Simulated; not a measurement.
# B2W (P6/mmm): convergence with wavefunction cutoff

Aim: find how far wavefunction cutoff must go before the results for B2W settle, at r2SCAN. This setting moves, with any that are tied to it; all else stays.

Everything below comes from runs of the program. Logs are shortened: lines on timing, memory, paths and dates and some standing lists are left out, and cuts for length are marked.

### Step 1. Starting point

It takes space group P6/mmm (No. 191, hexagonal). Conventional cell: a = 3.020 Å, b = 3.020 Å, c = 3.050 Å, α = 90.00°, β = 90.00°, γ = 120.00°. Around W (site symmetry 6/mmm) lie 12 B at 2.32 Å. Around B (site symmetry -6m2) lie 3 B at 1.74 Å.

### Step 2. With wavefunction cutoff 200 eV

input.yaml

```yaml
crystal:
  lattice:
    - [3.02, 0.0, 0.0]
    - [-1.51, 2.6153967194, 0.0]
    - [0.0, 0.0, 3.05]
  atoms:
    - { symbol: W, position: [0.0, 0.0, 0.0] }
    - { symbol: B, position: [0.6666666667, 0.3333333333, 0.5] }
    - { symbol: B, position: [0.3333333333, 0.6666666667, 0.5] }
hamiltonian:
  xc: r2scan
  pseudopotentials: { kind: paw_fr }
magnetization:
  noncollinear: true
  spin_orbit: true
kpoints:
  mp_grid: { grid: [9, 9, 7] }
scf:
  occupations: { method: methfessel_paxton, width: 0.1 }
output:
  forces: true
  stress: true
  eigenvalues: true
basis:
  ecutwfc: "200 eV"
```

Potentials or basis: built-in PAW.

Launch:

```sh
$ dft run input.yaml --threads 2 --pin off --max-ram 5632MiB --backend cpu --events-out ev --progress --plain --runs-dir out
```

Output:

```text
Warning: basis.ecutwfc = 200 eV is below the records' recommended 500 eV, and the density's cutoff is lower with it unless basis.ecutrho_ratio is high enough to keep the records' density cutoff: compare with a run at a higher cutoff
Warning: RAYON_NUM_THREADS=2 ignored (pool sized by the plan → 2); use --threads N
Engine: dft, aarch64-unknown-linux-gnu
Pseudopotentials: kind: paw_fr
Pseudopotential: W, paw_fr, valence charge 14, recommended cutoff 500 eV (meta_gga), W.paw#standard-fr
Pseudopotential: B, paw_fr, valence charge 3, recommended cutoff 500 eV (meta_gga), B.paw#standard-fr
Functional definition: r2SCAN
  parameter k0 = 0.174
  parameter k1 = 0.065
  parameter a1 = 4.9479
  exchange = r2scan_x(k0 = k0, k1 = k1, a1 = a1)
  correlation = r2scan_c
non-collinear run that drives no moment, with spin-orbit: no starting moment large enough to seed its density (crystal.atoms[].spin), no starting occupations that ask for one, no magnetisation constraint and no magnetic field, so the semilocal B_xc is pinned to zero
Crystal: 3 atoms, lattice volume = 24.090 Å³
Basis set: ecut = 200 eV, 151 PW (Γ), exchange–correlation on 60×60×60 points (64 copies of the dense FFT grid, shifted against one another)
Bands: 28, of which v1, the nominal top of the filled ones, is band 20 counted from 1 (19 counted from 0)
Symmetry: 24 space group operations + 24 with time reversal
Magnetic group: BNS 191.234 (UNI 1464), of the structure as read, at distance tolerance 2.9e-5 Å
k-points: 48 of 567
Projection manifold: j_resolved (fully-relativistic pseudo-atomic orbitals)
Non-local potential: W, projectors of the file, l = 0: 3, l = 1: 4, l = 2: 4, l = 3: 2
Non-local potential: B, projectors of the file, l = 0: 2, l = 1: 4, l = 2: 2
PAW form: soft (Blöchl's): semilocal exchange-correlation on the pseudo side does not see the compensation charge
PAW frozen core: W, regenerated for the run's functional (the file was generated under x = pbe(κ = 0.804, μ = 0.2195149727645171), c = pbe(β = 0.06672455060314922))
PAW frozen core: B, regenerated for the run's functional (the file was generated under x = pbe(κ = 0.804, μ = 0.2195149727645171), c = pbe(β = 0.06672455060314922))
[... 24 lines left out ...]
Internal energy: -10681.178108 eV  (E = F + TS)
E sigma→0 (E₀):  -10681.178834 eV
Entropy (-TS):   -0.000969 eV (-0.323 meV/atom)
Fermi energy:    23.113943 eV
--- Per-component energies (eV) ---
  E_band       = -37.952444
  E_kinetic    = 565.779156
  E_local      = -613.717658  (includes V_loc(G=0)·N_el)
  E_nonlocal   = 12.528869
  E_hartree    = 232.343528
  E_xc         = -317.128058
  E_vxc        = -351.216712  (∫ρ·V_xc dr)
  E_paw        = -8721.626961  (= ΣΔE_a)
  E_vpaw       = -133.940673  (= ΣTr[D̂ρ^β])
  E_aug_tail   = -0.001724  (compensation charges beyond the density's cutoff)
  E_vtau       = 17.928659  (kinetic-family band-sum trace: ∫τ·v_τ [+ j·A + Jᵃ·Aᵃ] dr)
  E_ewald      = -1838.708337
  E_core_change = -0.646924  (= ΣΔE_core)
  E_smearing   = -0.000969  (= −TS)
  E_closure    = 0.000000  (closes the sum)
  Σ components = -10681.179076   (vs F -10681.179076, Δ=0.00e0)
--- Forces (eV/Å), atoms counted from 1 ---
  atom   1  W      0.00000000    -0.00000000     0.00000000
  atom   2  B     -0.00000000     0.00000000     0.00000000
  atom   3  B      0.00000000    -0.00000000    -0.00000000
  max |Σ_I F_I| component: 2.78e-17 eV/Å
--- Stress (GPa, compression-positive) ---
       31.946718      -0.000000      -0.000000
       -0.000000      31.946718      -0.000000
       -0.000000      -0.000000      36.435062
  P = ⅓ Tr σ = 33.4428 GPa (334.428 kbar)
--- Band table (eV; the first three rows and the last of 48) ---
  k-point 0: bands = ["-55.0563", "-55.0563", "-25.1543", "-25.1543", "-15.3592", "-15.3592", "-15.1954", "-15.1954", "5.2292", "5.2292", "16.4340", "16.4340", "16.5712", "16.5712", "16.6586", "16.6586", "19.0757", "19.0757", "23.3538", "23.3538", "23.7060", "23.7060", "26.3664", "26.3664", "26.4363", "26.4363", "26.7680", "26.7680"]
  k-point 1: bands = ["-55.0557", "-55.0557", "-25.2306", "-25.2306", "-15.5400", "-15.5400", "-15.2088", "-15.2088", "5.6522", "5.6522", "15.4924", "15.4924", "16.7402", "16.7402", "16.9686", "16.9686", "19.8628", "19.8628", "21.8445", "21.8445", "22.1165", "22.1165", "25.3528", "25.3528", "25.7824", "25.7824", "26.7684", "26.7684"]
  k-point 2: bands = ["-55.0465", "-55.0465", "-25.2221", "-25.2221", "-15.6631", "-15.6631", "-15.1406", "-15.1406", "6.8662", "6.8662", "13.4623", "13.4623", "17.6596", "17.6596", "17.8983", "17.8983", "20.0769", "20.0769", "20.3858", "20.3858", "21.7211", "21.7211", "23.2318", "23.2318", "23.5857", "23.5857", "26.7601", "26.7601"]
  k-point 47: bands = ["-54.9949", "-54.9949", "-25.3400", "-25.3400", "-15.7688", "-15.7688", "-15.6340", "-15.6340", "10.4278", "10.4278", "10.4935", "10.4935", "14.8670", "14.8670", "16.5349", "16.5349", "16.7718", "16.7718", "24.8351", "24.8351", "27.1299", "27.1299", "27.5529", "27.5529", "27.8556", "27.8556", "28.5813", "28.5813"]
```

It took 2.8 s on 2 threads of Arm Neoverse V1, shared host; peak memory 0.34 GiB.

Results:

| Quantity | Value |
| --- | --- |
| Free energy | -10681.1791 eV |
| Pressure | 33.4 GPa |
| Band gap on the k mesh | none (metal or under the smearing width) |

### Step 3. With wavefunction cutoff 250 eV

Edit input.yaml of step 2 so:

```diff
@@ -24,2 +24,2 @@
 basis:
-  ecutwfc: "200 eV"
+  ecutwfc: "250 eV"
```

Potentials or basis: built-in PAW.

Launch:

```sh
$ dft run input.yaml --threads 2 --pin off --max-ram 5632MiB --backend cpu --events-out ev --progress --plain --runs-dir out
```

Wall time 3.4 s (2 threads of Arm Neoverse V1, shared host); peak memory 0.36 GiB.

What came out:

- Free energy: -10685.1420 eV
- Pressure: 33.2 GPa
- Band gap on the k mesh: none (metal or under the smearing width)

### Step 4. With wavefunction cutoff 300 eV

Edit input.yaml of step 3 so:

```diff
@@ -24,2 +24,2 @@
 basis:
-  ecutwfc: "250 eV"
+  ecutwfc: "300 eV"
```

Launch:

```sh
$ dft run input.yaml --threads 2 --pin off --max-ram 5632MiB --backend cpu --events-out ev --progress --plain --runs-dir out
```

Run time: 4.2 s. Hardware: 2 threads of Arm Neoverse V1, shared host; peak memory 0.39 GiB.

Results:

| Item | Value |
| --- | --- |
| Free energy | -10685.8683 eV |
| Pressure | 32.9 GPa |
| Band gap on the k mesh | none (metal or under the smearing width) |

### Step 5. With wavefunction cutoff 350 eV

Edit input.yaml of step 4 so:

```diff
@@ -24,2 +24,2 @@
 basis:
-  ecutwfc: "300 eV"
+  ecutwfc: "350 eV"
```

Launch:

```sh
$ dft run input.yaml --threads 2 --pin off --max-ram 5632MiB --backend cpu --events-out ev --progress --plain --runs-dir out
```

Wall time 4.6 s (2 threads of Arm Neoverse V1, shared host); peak memory 0.41 GiB.

Results:

| Quantity | Value |
| --- | --- |
| Free energy | -10685.9902 eV |
| Pressure | 32.5 GPa |
| Band gap on the k mesh | none (metal or under the smearing width) |

### Step 6. With wavefunction cutoff 400 eV

Edit input.yaml of step 5 so:

```diff
@@ -24,2 +24,2 @@
 basis:
-  ecutwfc: "350 eV"
+  ecutwfc: "400 eV"
```

Potentials or basis: built-in PAW.

Launch:

```sh
$ dft run input.yaml --threads 2 --pin off --max-ram 5632MiB --backend cpu --events-out ev --progress --plain --runs-dir out
```

Wall time 5.4 s (2 threads of Arm Neoverse V1, shared host); peak memory 0.42 GiB.

Results (log left out):

```yaml
Free_energy: -10686.0153 eV
Pressure: 32.3 GPa
Band_gap_on_the_k_mesh: none (metal or under the smearing width)
```

### Step 7. With wavefunction cutoff 450 eV

Edit input.yaml of step 6 so:

```diff
@@ -24,2 +24,2 @@
 basis:
-  ecutwfc: "400 eV"
+  ecutwfc: "450 eV"
```

Launch:

```sh
$ dft run input.yaml --threads 2 --pin off --max-ram 5632MiB --backend cpu --events-out ev --progress --plain --runs-dir out
```

It took 7.2 s on 2 threads of Arm Neoverse V1, shared host; peak memory 0.46 GiB.

Results (log left out):

```
Free energy            : -10686.0223 eV
Pressure               : 32.3 GPa
Band gap on the k mesh : none (metal or under the smearing width)
```

### Step 8. With wavefunction cutoff 500 eV

Edit input.yaml of step 7 so:

```diff
@@ -24,2 +24,2 @@
 basis:
-  ecutwfc: "450 eV"
+  ecutwfc: "500 eV"
```

Launch:

```sh
$ dft run input.yaml --threads 2 --pin off --max-ram 5632MiB --backend cpu --events-out ev --progress --plain --runs-dir out
```

It took 7.1 s on 2 threads of Arm Neoverse V1, shared host; peak memory 0.47 GiB.

The run converged. Its results:

```yaml
Free_energy: -10686.0246 eV
Pressure: 32.3 GPa
Band_gap_on_the_k_mesh: none (metal or under the smearing width)
```

### Step 9. With wavefunction cutoff 600 eV

Edit input.yaml of step 8 so:

```diff
@@ -24,2 +24,2 @@
 basis:
-  ecutwfc: "500 eV"
+  ecutwfc: "600 eV"
```

Potentials or basis: built-in PAW.

Launch:

```sh
$ dft run input.yaml --threads 2 --pin off --max-ram 5632MiB --backend cpu --events-out ev --progress --plain --runs-dir out
```

Run time: 11 s. Hardware: 2 threads of Arm Neoverse V1, shared host; peak memory 0.5 GiB.

It converged, with:

```
Free energy            : -10686.0269 eV
Pressure               : 32.3 GPa
Band gap on the k mesh : none (metal or under the smearing width)
```

### Step 10. With wavefunction cutoff 800 eV

Edit input.yaml of step 9 so:

```diff
@@ -24,2 +24,2 @@
 basis:
-  ecutwfc: "600 eV"
+  ecutwfc: "800 eV"
```

Launch:

```sh
$ dft run input.yaml --threads 2 --pin off --max-ram 5632MiB --backend cpu --events-out ev --progress --plain --runs-dir out
```

Wall time 16 s (2 threads of Arm Neoverse V1, shared host); peak memory 0.59 GiB.

The run converged. Its results:

| Item | Value |
| --- | --- |
| Free energy | -10686.0303 eV |
| Pressure | 32.3 GPa |
| Band gap on the k mesh | none (metal or under the smearing width) |

### Step 11. Result

| wavefunction cutoff | energy less the tightest run, at zero smearing (meV/atom) | pressure (GPa) | SCF cycles | CPU time (s) | peak memory (GiB) |
| --- | --- | --- | --- | --- | --- |
| 200 eV | 1617.01 | 33.44 | 7 | 5.2 | 0.34 |
| 250 eV | 296.09 | 33.22 | 8 | 6.3 | 0.36 |
| 300 eV | 53.99 | 32.94 | 8 | 8 | 0.39 |
| 350 eV | 13.35 | 32.49 | 8 | 8.7 | 0.41 |
| 400 eV | 4.98 | 32.30 | 8 | 10 | 0.42 |
| 450 eV | 2.66 | 32.29 | 8 | 14 | 0.46 |
| 500 eV | 1.88 | 32.30 | 8 | 14 | 0.47 |
| 600 eV | 1.13 | 32.31 | 8 | 20 | 0.5 |
| 800 eV | 0.00 | 32.29 | 8 | 31 | 0.59 |

Against the tightest run, the pressure stays within 0.1 GPa from 400 eV on. Not settled before the last step: the energy (to 1 meV/atom). The tightest run that finished is the yardstick and may itself not be fully converged.

Caveats: the pressure on the cell as given is tens of GPa; the PAW data sets come from PBE, with cores solved anew for the run's functional, which leaves a small shift of forces and pressure.
